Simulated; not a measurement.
ZnS (started from an entry of an open crystallographic database), relaxed with r2SCAN, was run in a plane-wave code under altered settings. All numbers are computed, without spin polarisation but where a row says otherwise.

```
Zn S
1.0
     0.00000    2.69410    2.69410
     2.69410    0.00000    2.69410
     2.69410    2.69410    0.00000
Zn S
1 1
Direct
  0.25000 0.25000 0.25000
  0.00000 0.00000 0.00000
```

The base run's other keys:
```yaml
kpoints:
  mp_grid: { grid: [4, 4, 4] }
hamiltonian:
  xc: hse06
scf:
  occupations: { method: fixed }
  n_extra_bands: 4
```

It takes 12 iterations with 749 plane waves at 420 eV and 8 k points, and leaves a mean stress of +1.91 GPa. The gap over this mesh is 3.395 eV. It ran on 4 threads of Arm Neoverse N1, with other jobs on the host.

Outcomes, with energy and stress as changes against the base:
```tsv
setting	outcome	ΔF (meV/atom)	Δ mean stress (GPa)	gap on the mesh (eV)	iterations	wall time
PBE hybrid, exx coeff 0.5, omega 0.1 1/Å	converged	–	-0.7	5.382	17	7.7 s
hamiltonian.xc: hf	converged	–	+7.7	10.367	23	8.6 s
PBE hybrid, exx coeff 0.35, omega 0.1 1/Å	converged	–	-0.4	4.382	16	7.2 s
PBE hybrid, exx coeff 0.3, omega 0.5 1/Å	converged	–	+0.5	2.995	14	6.7 s
scf.mixing.beta: 1.0	converged	0.0	0.0	3.395	14	6.5 s
basis.ecutwfc: -100	refused	–	–	–	–	0.76 s
```
A dash marks a value that wasn't obtained or can't be compared. Stress is positive in compression. The base took 6.6 s.

- PBE hybrid, exx coeff 0.5, omega 0.1 1/Å. That is 50 % exact exchange, screened with ω = 0.1 1/Å, against HSE06's 25 % screened at 0.208 1/Å. The mean stress moves by -0.7 GPa and the gap on the mesh by +1.987 eV (to 5.382). Totals of different functionals aren't comparable. The program warns that on this mesh the truncation of the exchange isn't bounded, so part of the change can be an error of the mesh.
- hamiltonian.xc: hf. The mean stress moves by +7.7 GPa and the gap on the mesh by +6.972 eV (to 10.367). It's another functional on the same cell, so totals aren't comparable.
- PBE hybrid, exx coeff 0.35, omega 0.1 1/Å. That is 35 % exact exchange, screened with ω = 0.1 1/Å, against HSE06's 25 % screened at 0.208 1/Å. The mean stress moves by -0.4 GPa and the gap on the mesh by +0.987 eV (to 4.382). Totals of different functionals aren't comparable. The program warns that on this mesh the truncation of the exchange isn't bounded, so part of the change can be an error of the mesh.
- PBE hybrid, exx coeff 0.3, omega 0.5 1/Å. That is 30 % exact exchange, screened with ω = 0.5 1/Å, against HSE06's 25 % screened at 0.208 1/Å. The mean stress moves by +0.5 GPa and the gap on the mesh by -0.400 eV (to 2.995). Totals of different functionals aren't comparable.
- basis.ecutwfc: -100. The input is refused before any iteration. Error: invalid value for `basis.ecutwfc`: must be finite and > 0; got -100 eV

Within 1 meV an atom, 0.1 GPa and 0.005 eV of the base stay: scf.mixing.beta: 1.0.

The program warns that its thresholds are loose for a hybrid's stress.

The meshes of the hybrids are coarse, so their gaps aren't converged to the digits shown.
